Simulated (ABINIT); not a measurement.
Input of an ABINIT 10.8.3 (patched build) run:

Contents of run.abi:

```
# Pseudopotentials
pp_dirpath "./"
pseudos "Nb.GGA_PBE-JTH.xml, O.GGA_PBE-JTH.xml"

# Structure
acell 3*1.0 Angstrom
rprim
     3.0911020000    -2.6263060000     0.0000000000
     3.0911020000     2.6263060000     0.0000000000
    -2.8001590000     0.0000000000     5.1307430000
ntypat 2
znucl 41 8
natom 7
typat 1 1 2 2 2 2 2
xred
     0.1503020000     0.2290920000     0.2950590000
     0.7709080000     0.8496980000     0.7049410000
     0.3626840000     0.7910660000     0.3537340000
     0.7621140000     0.8840800000     0.0360490000
     0.1159200000     0.2378860000     0.9639510000
     0.2089340000     0.6373160000     0.6462660000
     0.7171400000     0.2828600000     0.5000000000
chkprim 0
chksymtnons 0
tolsym 1.0e-6

# Plane-wave basis
ecut 23.0
pawecutdg 45.0
pawxcdev 0
pawovlp -1

# k points
kptopt 1
ngkpt 4 4 3
nshiftk 1
shiftk 0.0 0.0 0.0

# Exchange and correlation
ixc -116133

# Bands and occupations
nband 34
occopt 3
tsmear 0.05 eV

# SCF cycle
nstep 100
tolvrs 1.0e-9

# Output
iomode 3
prtwf 0
prtden 0
prteig 0
prtebands 0
enunit 1

# Relaxation
ionmov 22
ntime 60
tolmxf 0.0005
optcell 2
dilatmx 1.08
ecutsm 0.5
```

Potentials or basis: JTH PAW PBE v2.0.

Launch:

```bash
$ mpirun --bind-to none -np 4 abinit run.abi > log 2>&1
```

What does it give for the relaxed volume?

10.99 Å³/atom.

Predict the space group after relaxing (to 0.05 Å).

C2 (No. 5).

Forces in eV/Å, atoms in the order of the input:
```
Nb   0.008  0.002 -0.025
Nb  -0.008  0.002  0.025
O    0.007  0.001  0.004
O    0.017  0.000 -0.011
O   -0.017  0.000  0.011
O   -0.007  0.001 -0.004
O    0.000 -0.006  0.000
```

Caveat: the PAW data sets were made with another functional, which shifts forces and pressure a little; the atomic spheres overlap.

Cost: the PBEsol cell relaxation behind this (7 atoms in its input) took 9.4 min of wall time on 4 MPI ranks of Intel Xeon 6975P-C (Granite Rapids). The host was shared with other jobs.
